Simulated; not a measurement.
**ZrGeTe: experiment and calculation**

**Experimental background.**

From “Observation of Gapless Dirac Surface States in ZrGeTe”, 2017, arxiv:1711.08011, for a bulk crystal of ZrGeTe at 300 K: lattice constant a 3.867 ± 0.008 Å; lattice constant c 8.579 ± 0.006 Å.

How close the calculation comes is told below.

All numbers below come from an electronic-structure code, DFT PBE, scalar-relativistic, plane waves, PAW.

Cutoff 420 eV; k points 10×10×4 on the computed 6-atom cell (Γ-centred); Gaussian smearing, width 0.10 eV; no spin polarisation.

Relaxed structure, symmetry kept:

Space group P4/nmm:1 (No. 129). a = 3.804 Å, b = 3.804 Å, c = 9.475 Å, α = 90.00°, β = 90.00°, γ = 90.00°
```json
{"atom": "Zr", "site": "2c", "symmetry": "4mm", "x": "0.0000", "y": "0.5000", "z": "0.2286"}
{"atom": "Ge", "site": "2a", "symmetry": "-4m2", "x": "0.0000", "y": "0.0000", "z": "0.0000"}
{"atom": "Te", "site": "2c", "symmetry": "4mm", "x": "0.0000", "y": "0.5000", "z": "0.6398"}
```

* Space group: P4/nmm (No. 129)
* Volume per atom: 154.2 bohr³
* Formation energy from the elements' standard states (uncorrected): -0.797 eV/atom
* Kohn–Sham band gap: none (metal)
* Density of states at the Fermi level: 0.43 states/eV per cell
* Löwdin character within 0.5 eV of the Fermi level: Zr 4d 58 %, Ge 4p 18 %, Te 5p 15 %
* Bader charges (e): Zr (2 in the cell) 1.47, Ge (2 in the cell) -0.58, Te (2 in the cell) -0.88

Spin-orbit coupling is left out, which matters for the bands of heavy elements.

Against the measured lattice constant a of ZrGeTe, 3.867 Å (300 K; the paper above), the calculated 3.804 Å is off by -1.6 %. 2 values of this kind are on record (3.866 to 3.867 Å); this one was drawn at random, those with a stated uncertainty first. Against the measured lattice constant c of ZrGeTe, 8.579 Å (300 K; the paper above), the calculated 9.475 Å is off by +10.4 %. So large a difference can come from the functional (as between layers that it hardly binds), but also from another choice of axes, another phase or a misread value. 2 values of this kind are on record (8.579 to 8.599 Å); this one was drawn at random, those with a stated uncertainty first. The calculation is for 0 K without zero-point motion.

Cost: 8 runs of about 32 core-minutes in all, on Arm Neoverse V1 (shared hosts).